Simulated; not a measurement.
Computed with an electronic-structure code (plane waves, PAW, 500 eV cutoff): r²SCAN, scalar-relativistic, no spin polarisation, Γ-centred 12×12×12 mesh, 0.05 eV Gaussian smearing. The datasets are the program's generated set soft_2.

A compound XH3 has these computed properties.

```
Space group                                           : I4/mmm (No. 139)
Conventional cell                                     : a = 3.927 Å, b = 3.927 Å, c = 5.603 Å, α = 90.00°, β = 90.00°, γ = 90.00°
Volume                                                : 10.80 Å³/atom
Band gap                                              : 0.12 eV (close to the smearing width)
Smallest direct gap                                   : 0.25 eV
Bader charges                                         : H -0.64, -0.59; X 1.86 e
f electrons (orthogonalised atomic orbitals)          : X 0.25
Formation energy from the elements (0 K, uncorrected) : -0.68 eV/atom
Bulk modulus (Birch–Murnaghan)                        : 81 GPa
Pressure derivative B0′                               : 3.8
Shear modulus (Hill)                                  : 33 GPa
Young's modulus                                       : 86 GPa
Poisson's ratio                                       : 0.32
Elastically stable                                    : yes
```

Sites: H on 4d, H on 2b, X on 2a.

Q: Which element is X?
A. La
B. Pr
C. Ce
D. Cs

A: A. X is La, so the compound is LaH3.

The chain of runs began from a structure of the Materials Project database, expanded in volume; all values here are this work's own. Such entries can be computed or ordered models and not known phases.

For elements this heavy, spin–orbit coupling would shift levels and gaps; it isn't included here.

Wall-clock times with 4 atoms in the input, where recorded: r2SCAN fixed-volume relaxation (5 runs), 5.9 to 6.5 s each; r2SCAN single point, 15 s; r2SCAN elastic-constant run, 96 s. They ran on 4 threads of Arm Neoverse V2. Launch command: `dft run input.yaml --threads 4 --pin off --max-ram 7168MiB --backend cpu --events-out ev --progress --plain --runs-dir out`. This isn't a like-for-like benchmark. The hosts were shared, so the times are rough. The program was a development build.
